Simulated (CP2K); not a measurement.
Runs of CP2K 2026.2 on K2Se. It takes space group Fm-3m (No. 225, cubic). Conventional cell: a = 7.676 Å, b = 7.676 Å, c = 7.676 Å, α = 90.00°, β = 90.00°, γ = 90.00°. Around Se (site symmetry m-3m) lie 8 K at 3.32 Å. Around K (site symmetry -43m) lie 4 Se at 3.32 Å. 

```tsv
level	potentials or basis	smearing	EPS_DEFAULT	NGRIDS	points a segment of the path (NPOINTS)	bands added on the path	CUTOFF of the grids	gap on the mesh (eV)	pressure (GPa)
LDA	GTH_POTENTIALS Se GTH-PADE-q6, K GTH-PADE-q9; TZVP-MOLOPT-PBE-GTH basis	fermi-dirac 0.05 eV	1.0E-9	4	8	2	450 Ry	(b)	-1.6
r2SCAN	POTENTIAL_UZH Se GTH-SCAN-q6, K GTH-SCAN-q9; TZVP-MOLOPT-SCAN-GTH basis	fermi-dirac 0.01 eV	1.0E-9	4	6	2	675 Ry	(a)	0.1
TB-mBJ	POTENTIAL_UZH Se GTH-PBE-q6, K GTH-PBE-q9; TZVP-MOLOPT-PBE-GTH basis	fermi-dirac 0.05 eV	1.0E-9	5	10	4	675 Ry	2.75	-
PBEsol	POTENTIAL_UZH Se GTH-PBE-q6, K GTH-PBE-q9; TZVP-MOLOPT-PBE-GTH basis	fermi-dirac 0.01 eV	1.0E-10	4	8	6	450 Ry	2.00	-0.2
```

Alike in all rows: task band structure; no spin polarisation; cell as given; k mesh 6 × 6 × 6.

Q: Fill in the values left out.

A: (a) 2.49; (b) 1.87.

Caveats: the basis of atomic orbitals isn't converged, which shifts pressures, moduli and gaps; the potentials were made for another functional, which shifts forces and pressure (some runs); this is a model potential without an energy functional, so only levels have meaning (some runs).

A k mesh can miss the band edges, and the runs leave out spin-orbit coupling on Se.

Wall time of the runs with 3 atoms in the input: LDA band structure, 74 s; PBEsol band structure, 94 s; TB-mBJ band structure, 3.1 min; r2SCAN band structure, 3.5 min. They ran on one thread of Arm Neoverse N1. Launch command: `OMP_NUM_THREADS=1 cp2k.psmp -i k2se_bands.inp -o k2se_bands.out`. This isn't a like-for-like benchmark. The hosts were shared with other jobs.
